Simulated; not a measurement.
# K2Se: strain energy, fitted

K2Se, Fm-3m, a = 7.610 Å. The program: PBEsol, PAW, 420 eV, Γ-centred 6×6×4 mesh on 6 atoms, Gaussian smearing 0.02 eV; no spin polarisation. Series: biaxial strain in the a-b plane, c and atoms relaxed; x is the strain in per cent. The axes a, b, c are those of the computed cell (5.381, 5.381, 7.610 Å), along [1 1 0], [-1 1 0], [0 0 1] of the cell named above. y is the free energy over the unstrained cell, V0 = 36.721 Å³/atom.

```tsv
x (%)	y (meV/atom)
-3.0	?
-2.0	3.24
-1.0	0.82
0.0	0.00
1.0	0.74
2.0	3.01
3.0	6.74
```

**Question.** Fit y = c2 x² + c3 x³ to the other rows, turn c2 into a modulus, and predict the missing energy.

**Answer.** Least squares on the rows shown. y = 0.7844 x² − 0.01227 x³. In eV per unit strain² c2 is 7.844; M is the biaxial modulus (E = M V0 ε²): 7.844 × 160.2 / (36.721) = 34 GPa. The unstrained cell keeps some stress along the strain, worth a slope of -0.04 meV/atom per %, which the form leaves out. At x = -3.0 the fit asked for gives 7.39 meV/atom. The run gave 7.32 meV/atom, so the fit is 0.07 meV/atom too high, a small miss on the scale of the series.

Run times: 14 of the runs behind this (inputs of 6 atoms) took 15 to 61 s of wall time each (median 48 s), on one thread (processor not recorded). Of these: PBEsol single point, 15 s; PBEsol cell relaxation (6 runs), 34 to 61 s each. Each time covers all that its run computed. The program was a development build.
